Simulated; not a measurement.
# CaC2: a single-point run

The task is a single-point run on CaC2. The structure is shown as the input types it.

Computed with an electronic-structure code (density functional or hybrid calculation with the settings of its input, plane waves (as first typed), unless a step's input says otherwise).

**1. Starting point**

Symmetry: Immm, No. 71, orthorhombic system. Conventional cell: a = 3.779 Å, b = 4.870 Å, c = 5.330 Å, α = 90.00°, β = 90.00°, γ = 90.00°. Ca (site symmetry mmm) has 8 C at 2.62 to 2.74 Å as nearest neighbours. C (site symmetry m2m) has 1 C at 1.25 Å as nearest neighbours.

Coordinates:

```cif
data_structure
_symmetry_space_group_name_H-M 'Immm'
_symmetry_Int_Tables_number 71
_cell_length_a 3.7792
_cell_length_b 4.8703
_cell_length_c 5.3299
_cell_angle_alpha 90.000
_cell_angle_beta 90.000
_cell_angle_gamma 90.000
_cell_volume 98.10
loop_
_atom_site_label
_atom_site_type_symbol
_atom_site_symmetry_multiplicity
_atom_site_Wyckoff_symbol
_atom_site_fract_x
_atom_site_fract_y
_atom_site_fract_z
_atom_site_occupancy
Ca1 Ca 2 a 0.00000 0.00000 0.00000 1
C1 C 4 h 0.50000 0.62819 0.00000 1
```

**2. The calculation**

The input, input.yaml:

```yaml
crystal:
  lattice:
    - [4.8702998795, 0.0, 0.0]
    - [0.0, 5.3299407329, 0.0]
    - [0.0, 0.0, 3.7791628299]
  atoms:
    - { symbol: Ca, position: [0.0, 0.0, 0.0] }
    - { symbol: Ca, position: [0.5, 0.5, 0.5] }
    - { symbol: C, position: [0.8718106832, 0.5, 0.0] }
    - { symbol: C, position: [0.6281893168, 0.0, 0.5] }
    - { symbol: C, position: [0.3718106832, 1.0, 0.5] }
    - { symbol: C, position: [0.1281893168, 0.5, 0.0] }
kpoints:
  mp_grid: { grid: [4, 4, 6] }
hamiltonian:
  xc: pbe
scf:
  occupations: { method: fixed }
  n_extra_bands: 5
  max_iter: 56
output:
  forces: true
  stress: true
  eigenvalues: true
basis:
  ecutrho_ratio: 1
```

Run with:

```bash
> dft run input.yaml --threads 4 --pin off --max-ram 4608MiB --backend cpu --events-out ev --progress --plain --runs-dir out
```

**Question.** How will this run end, and is anything wrong with its input?

This run ends as converged, with warnings (cutoff below recommended). Its log warns: «basis.ecutrho_ratio = 1 (ecutrho = 420 eV) is below the records' recommended 1680 eV»

In the input, basis.ecutrho_ratio is 1. The density cutoff must be at least four times the energy cutoff of the waves.

Run again and compare: delete basis.ecutrho_ratio (the default then holds).

Run times: of two timed runs behind this (inputs of 6 atoms), the shorter took 3.8 s of wall time and the longer 3.9 s, on 4 threads of Intel Xeon at 2.5 GHz (Skylake/Cascade Lake). Among them: PBE single point, 3.8 s. The hosts were shared, and the program was a development build.
